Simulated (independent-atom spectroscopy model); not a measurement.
# Microprobe k-ratios of CaGeN₂

Material: CaGeN₂, density 4.424 g/cm³ (from a DFT-relaxed cell). Simulated microprobe data: single-scattering Monte Carlo (8000 tracks, Dirac elastic cross sections, Joy-Luo stopping), k-ratios against notional pure-element standards, absorption on the way out, no fluorescence or Coster-Kronig feeding. H to Be give no line. Absorption of lines under 1 keV comes from tables that are poor there, so their k-ratios are uncertain by tens of per cent; lines near an edge of the matrix are ill-defined too.

Beam 25 keV at normal incidence, take-off angle 40°.

```
 line  mass share (%)  k-ratio  k / mass fraction  escaping fraction  mean depth (nm)
Ca Kα            28.5    0.265               0.93               0.81              910
Ge Lα            51.6    0.341               0.66               0.35             1000
 N Kα            19.9   0.0237               0.12               0.03             1000
```

Run: 1.3 s of CPU time on 1 thread of Intel(R) Xeon(R) Processor @ 2.60GHz (shared host), peak memory 0.87 GiB. The time includes the standards where they had not yet been cached.
